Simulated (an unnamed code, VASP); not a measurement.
# One calculation of HfS2, two programs

```
Hf S
1.0
     3.63966    0.00000    0.00000
    -1.81983    3.15204    0.00000
     0.00000    0.00000    6.05556
Hf S
1 2
Direct
  0.00000 0.00000 0.00000
  0.33333 0.66667 0.23605
  0.66667 0.33333 0.76395
```

The cell is a database's computed one.

Alike in both runs: task relaxation of cell and atoms; functional PBEsol; dispersion D3(BJ); k mesh 8 × 8 × 5; occupations fermi-dirac, width 0.05 eV; no spin polarisation.

|  | VASP | unnamed code |
| --- | --- | --- |
| version | VASP 6.6.1 | unnamed code |
| potentials or method | VASP PAW PBE potentials, release 64 (Hf_pv, S) | unnamed-code PAW |
| plane-wave cutoff (eV) | 600 | 420 |
| valence electrons in the cell | 22 | 38 |

The unnamed code gave:

- gap on the k mesh at the Fermi level, each at its own relaxed structure (eV): 0.49
- relaxed volume (Å³/atom): 20.27
- relaxed cell length with the largest relative difference (Å): 3.549
- energy change over the relaxation (meV/atom): -35

Estimate VASP's values.

gap on the k mesh at the Fermi level, each at its own relaxed structure (eV): 0.52; relaxed volume (Å³/atom): 20.21; relaxed cell length with the largest relative difference (Å): 3.545; energy change over the relaxation (meV/atom): -37.

The two sets of potentials don't hold the same shells in valence.

Caveats: spin-orbit coupling is left out, which moves the levels of the heavy elements; the PAW data sets were made with another functional, which shifts forces and pressure a little (VASP); an odd mesh through Γ misses points on the zone boundary, where band edges often lie (VASP); odd divisions of the mesh miss points on the zone boundary, where band edges often lie, so the gap on the mesh can be too wide (unnamed code); the plane-wave basis is chosen anew once the cell has moved, so the energies of steps on either side of that aren't comparable (unnamed code); the PAW data sets come from PBE, with cores solved anew for the run's functional, which leaves a small shift of forces and pressure (unnamed code). A hybrid or GW would open this gap; PBEsol tends to underestimate it.

Run times:

- unnamed code: 23 s of wall time on 2 threads of an Intel Xeon at 2.7 GHz, started by `dft run input.yaml --threads 2 --pin off --max-ram 5632MiB --backend cpu --events-out ev --progress --plain --runs-dir out`.

Each run was timed once on a shared host, so it is rough. The unnamed code's time covers its whole relaxation, of 8 steps. The unnamed code was a development build.
